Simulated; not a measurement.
# How much do the gradients of BN with Cu replacing B depend on the method?

Cell: a supercell of BN (zinc blende type, F-43m) built from a structure deposited in the COD, with the ions relaxed around the defect (PBE).

```cif
data_CuB26N27
_symmetry_space_group_name_H-M 'F-43m'
_symmetry_Int_Tables_number 216
_cell_length_a 10.8450
_cell_length_b 10.8450
_cell_length_c 10.8450
_cell_angle_alpha 90.000
_cell_angle_beta 90.000
_cell_angle_gamma 90.000
loop_
_atom_site_label
_atom_site_type_symbol
_atom_site_symmetry_multiplicity
_atom_site_Wyckoff_symbol
_atom_site_fract_x
_atom_site_fract_y
_atom_site_fract_z
Cu Cu 4 a 0.0000 0.0000 0.0000
B2 B 48 h 0.1675 0.9978 0.1675
B5 B 16 e 0.3332 0.8332 0.1668
B9 B 16 e 0.6664 0.6664 0.3336
B15 B 24 f 0.5000 0.6670 0.5000
N28 N 16 e 0.0957 0.9043 0.0957
N29 N 24 g 0.2500 0.9171 0.2500
N33 N 48 h 0.5831 0.7499 0.4169
N41 N 16 e 0.4167 0.5833 0.4167
N54 N 4 c 0.7500 0.2500 0.7500
```

One atom of each set is listed; the run and its k-mesh use a cell of 54 atoms with edges of 7.67, 7.67, 7.67 Å.

First run. The numbers come from a DFT calculation (PBE, plane waves and PAW, scalar-relativistic, collinear spin, 420 eV cutoff, Γ-centred 3×3×3 k-points, Fermi–Dirac smearing 0.01 eV, cell charge -1). Start moments as typed (μB): 1 on each Cu, none on the rest.

```
site  V_zz (10²¹ V/m²)     η  m (μB)
  Cu              0.00     –    0.36
  B2              0.42  0.98    0.00
  B5             0.072  0.00    0.00
  B9             0.044  0.00    0.00
 B15             -0.10  0.74    0.00
 N28             -3.34  0.00    0.07
 N29             -1.36  0.18    0.02
 N33             -0.19  0.32    0.00
 N41             0.044  0.00    0.00
```

Second run. The same atoms and settings, except that a Hubbard term is added (U = 5.0 eV on Cu d).

Problem. Given the first result, estimate the second.

Solution. 

```tsv
site	V_zz	η	change of V_zz	m (μB)
Cu	0.00	–	0.00	0.27
B2	-0.43	0.96	–	0.00
B5	0.068	0.00	0.00	0.00
B9	0.046	0.00	0.00	0.00
B15	-0.11	0.75	-0.01	0.00
N28	-3.18	0.00	+0.16	0.08
N29	-1.30	0.19	+0.06	0.02
N33	-0.21	0.20	-0.02	0.00
N41	0.058	0.00	+0.01	0.00
```

The largest change of V_zz along a kept axis is on N28, from -3.34 to -3.18. In per cent, |V_zz| changes by -5 on N (all sites that start above 2). On B2 the largest principal value lies along another axis in the second run, so the two V_zz can't be compared directly. Other sites without a gradient aren't listed.

The defect repeats with the cell of 54 atoms, so it feels its images: sites between two images don't show the values beside a lone defect, and zeros or small values of η there can come from the images' arrangement. The relaxation keeps the site symmetry -43m of the start, so the impurity can't leave its site; a distortion that would localise the partly filled state isn't explored. A uniform background compensates the cell's charge. The defect cell has no gap above 0.1 eV on its mesh, so the values can hang on the smearing and the k-mesh. The run lost most of its start moments on Cu; a state with other moments may lie lower.
For the first run: The cell keeps the host's lattice, where the PBE pressure is 12 GPa (in a charged cell this depends on the convention for the mean potential).
For the second run: The cell keeps the host's lattice, where the PBE+U pressure is 12 GPa (in a charged cell this depends on the convention for the mean potential).

Of two timed runs behind this (inputs of 54 atoms), the shorter needed 2.4 min of wall time and the longer 5.5 min, on one thread of Arm Neoverse V1. Launch command: `dft run input.yaml --threads 1 --pin off --max-ram 3072MiB --backend cpu --events-out ev --progress --plain --runs-dir out`. The machines were shared, so the times are rough. The program was a development build.
